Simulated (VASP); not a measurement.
Write the native input for VASP 6.6.1 that does the following.

```
Task                   : single point
Functional             : PBE
Potentials or basis    : VASP PAW PBE potentials, release 64 (Cu, O)
Cutoff                 : 520 eV
k mesh                 : 10 × 10 × 5
Occupations            : fermi-dirac, width 0.05 eV
Spin                   : no spin polarisation
Further INCAR settings : ALGO = Normal; EDIFF = 1e-07; NBANDS = 25
```

The structure of CuO (Tenorite) lies in POSCAR:

```
CuO
1.0
    2.3446500000     -1.7134000000      0.0000000000
    2.3446500000      1.7134000000      0.0000000000
   -0.8605543552      0.0000000000      5.0594363927
Cu O
2 2
Direct
    0.5057020000     -0.0099960000      0.4952360000
    0.0115430000      0.5010150000     -0.0027230000
    0.4001180000      0.5775250000      0.7609880000
    0.5763470000      0.4140770000      0.2581400000
```

The cell isn't the ideal one: atoms moved at random, drawn with an rms of 0.05 Å.

These files were run (other wordings do the same):

INCAR

```
PREC = Accurate ; ENCUT = 520
EDIFF = 1E-7 ; ISMEAR = -1
SIGMA = 0.05 ; LREAL = False
LASPH = True ; NELM = 80
ALGO = Normal ; ISIF = 2
LWAVE = False ; LCHARG = False
GGA = PE ; NBANDS = 25
```

KPOINTS

```
regular mesh
0
Gamma
  10 10 5
```

Potentials or basis: VASP PAW PBE potentials, release 64 (Cu, O).

Run with:

```console
$ cat potpaw_PBE.64/Cu/POTCAR potpaw_PBE.64/O/POTCAR > POTCAR
$ mpirun -np 1 vasp_std > vasp.out
```

It gave:

```yaml
Pressure: 7.2 GPa
Largest_force: 1.617 eV/Å
Band_gap_on_the_k_mesh: none (metal or under the smearing width)
```

Caveat: the run has no spin polarisation; semilocal functionals often make such compounds metallic where correlation or magnetic order opens a gap, which also shifts bond lengths.

It took 3.9 min on 1 thread of Intel(R) Xeon(R) Platinum 8488C (Sapphire Rapids), with other jobs on the host, peak memory 0.33 GiB.
